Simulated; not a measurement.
SnS2 (P-3m1), a vibration from a frozen displacement

These are results of DFT PBE+D3(BJ), scalar-relativistic, plane waves, PAW, not measurements. The runs took a 420 eV cutoff, a Γ-centred 12×12×6 mesh and Gaussian smearing (0.05 eV). No spin polarisation. Energies are free energies at this smearing, counted from the undisturbed cell; pressure is positive in compression.

Zero of the scan (relaxed at this level):

```
Sn S
1.0
     3.66974    0.00000    0.00000
    -1.83487    3.17809    0.00000
     0.00000    0.00000    5.79992
Sn S
1 2
Direct
  0.00000 0.00000 0.00000
  0.66667 0.33333 0.25486
  0.33333 0.66667 0.74514
```

Every S atom is moved by x along the Cartesian unit vector (0.000, 0.000, 1.000); the cell and all other atoms stay fixed. The cell's volume is 67.64 Å³; the moved atoms weigh 64.120 u together and the others 118.710 u. Some rows repeat others by symmetry and weren't run.

| x (Å) | ΔE (meV/cell) | total force on the moved atoms along the move (eV/Å) | pressure (GPa) |
| --- | --- | --- | --- |
| -0.1000 | 84.69 | 1.6883 | 0.3040 |
| -0.0875 | 64.89 | 1.4796 | 0.2334 |
| -0.0750 | 47.71 | 1.2698 | 0.1722 |
| -0.0625 | 33.15 | 1.0595 | 0.1202 |
| -0.0500 | 21.23 | 0.8483 | 0.0777 |
| -0.0375 | 11.94 | 0.6367 | 0.0446 |
| -0.0250 | 5.31 | 0.4247 | 0.0209 |
| -0.0125 | 1.33 | 0.2124 | 0.0067 |
| 0.0000 | 0.00 | 0.0000 | 0.0020 |
| 0.0125 | 1.33 | -0.2124 | 0.0067 |
| 0.0250 | 5.31 | -0.4247 | 0.0209 |
| 0.0375 | 11.94 | -0.6367 | 0.0446 |
| 0.0500 | 21.23 | -0.8483 | 0.0777 |
| 0.0625 | 33.15 | -1.0595 | 0.1202 |
| 0.0750 | 47.71 | -1.2698 | 0.1722 |
| 0.0875 | 64.89 | -1.4796 | 0.2334 |
| 0.1000 | 84.69 | -1.6883 | 0.3040 |

Q: What frequency belongs to this motion?

A: The force constant is k = −dF/dx = 16.992 eV/Å², from the parabola through x = -0.0125, 0 and 0.0125. In every cell the moved atoms swing against the rest, so the mass is μ = m₁m₂/(m₁ + m₂) = 41.633 u, and ν̃ = 521.5 cm⁻¹ × √(|k|/μ) = 333 cm⁻¹. To first order in x, and within 1 %, the force on every atom lies along the move and, within each of the two groups, in proportion to the atom's mass, so this is itself a mode at the zone centre of this cell, taken without macroscopic field (the transverse frequency in a polar insulator).

Q: How far does the harmonic law reach?

A: At x = -0.100 Å, kx²/2 = 84.96 meV against the computed 84.69 meV (-0.3 %): the well is still close to harmonic there.

Q: The pressure changes with x². What does that say about the frequency under compression?

A: With E = k(V)x²/2, k ∝ V^(−2γ) and x scaling with the cell as V^(1/3), P − P0 = −∂E/∂V = (2γ − 2/3) ΔE/V. At x = 0.0250 Å, V(P − P0) = 67.64 × 0.01894 / 160.2 eV = 8.00 meV and ΔE = 5.31 meV, so γ = 1/3 + V(P − P0)/(2ΔE) = 1.09. This is the Grüneisen parameter of the motion under uniform scaling of the cell: shrinking the cell evenly by 1 % in volume raises the frequency by about 1.09 %.

Cost: 9 runs of about 1.5 core-minutes in all, on Intel Xeon Platinum 8259CL (Skylake/Cascade Lake) (shared hosts).

The displacement is the infrared-active A2u mode, with the tin sublattice moving against both sulfur planes along the layer normal. Its 333 cm⁻¹ reflects the stiffness of the polar covalent Sn–S bonds. Because all sulfur atoms move together, the S–S distances across the van der Waals gap don't change, so weak interlayer forces should contribute little to the restoring force.

Inversion symmetry about tin makes the energy even in x. The bonds on one side of the tin plane lengthen as those on the other shorten, and their cubic anharmonicities cancel. What remains is a slight softening at large amplitude, with no sign of a polar instability along this coordinate.

The positive Grüneisen parameter fits bonds that stiffen as they shorten. However, real hydrostatic pressure would at first mainly close the soft interlayer gap and compress the Sn–S bonds less than uniform scaling does, so the measured shift per unit of volume change would probably be smaller than 1.09 implies.
